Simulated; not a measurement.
# Debugging a calculation of SnPt$_{3}$

The input below was meant for crystalline SnPt$_{3}$, with PBE, plane waves and PAW.

```yaml
crystal:
  lattice:
    - [4.0, 0.0, 0.0]
    - [0.0, 4.0, 0.0]
    - [0.0, 0.0, 4.0]
  atoms:
    - { symbol: Sn, position: [0.0, 0.0, 0.0] }
    - { symbol: Pt, position: [0.0, 0.5, 0.5] }
    - { symbol: Pt, position: [0.5, 0.0, 0.5] }
    - { symbol: Pt, position: [0.5, 0.5, 0.0] }
basis:
  ecutwfc: 420
kpoints:
  mp_grid: { grid: [10, 10, 10] }
hamiltonian:
  xc: pbe
scf:
  occupations: { method: gaussian, width: 0.1 }
  max_iter: 12
  convergence: { dr2_threshold: "1e-19 eV" }
output:
  forces: true
  stress: true
  eigenvalues: true
```

From the log (HF is the Harris–Foulkes energy, dr2 the density residual in eV):

```text
Pseudopotential: Sn, paw, valence charge 14, recommended cutoff 420 eV (normal)
Pseudopotential: Pt, paw, valence charge 18, recommended cutoff 420 eV (normal)
Crystal: 4 atoms, lattice volume = 64.000 Å³
Basis set: ecut = 420 eV, 1237 PW (Γ), exchange–correlation on 54×54×54 points (8 copies of the dense FFT grid, shifted against one another)
Bands: 41, of which v1, the nominal top of the filled ones, is band 34 counted from 1 (33 counted from 0)
Symmetry: 48 space group operations
Space group: Pm-3m (ITA 221), of the structure as read, at distance tolerance 4.0e-5 Å
k-points: 56 of 1000
Initial density: superposition of atomic densities, corrected by the library's trained network
SCF iter   1: HF=-43594.647220 eV  Δρ=3.85e-3  dr2=8.00e-3
SCF iter   2: HF=-43594.647863 eV  Δρ=2.17e-3  dr2=3.07e-3
SCF iter   3: HF=-43594.647727 eV  Δρ=3.34e-4  dr2=1.85e-4
SCF iter   4: HF=-43594.647664 eV  Δρ=1.08e-4  dr2=7.42e-6
   ...
SCF iter  10: HF=-43594.647691 eV  Δρ=1.43e-8  dr2=7.85e-14
SCF iter  11: HF=-43594.647691 eV  Δρ=3.42e-9  dr2=6.52e-15
SCF iter  12: HF=-43594.647691 eV  Δρ=8.14e-10  dr2=3.64e-16
Error: did not converge after 12 iterations: dr2 = 3.64e-16 (threshold 1.00e-19), under the density mixer `msr1`, which `scf.mixing.algorithm: auto` chose by the deck's other keys (type `scf.mixing.algorithm: msr1` to keep it); raise `scf.max_iter`, which need not help a stalled SCF …
```

Question: Name the fault and the cure.

Answer: The fault is an SCF threshold too tight for the iterations allowed. The residual can't fall so far within the iterations allowed. The cure is the default threshold.

Mended input, as a difference:

```diff
 scf:
-  max_iter: 12
-  convergence: { dr2_threshold: "1e-19 eV" }
```

Result of the mended run: a pressure of 10.11 GPa, no gap.

Time and hardware: of two timed runs behind this (inputs of 4 atoms; 1 unconverged or failed), the shorter lasted 4.2 s of wall time and the longer 4.8 s, on 2 threads (processor not recorded). The program was a development build.
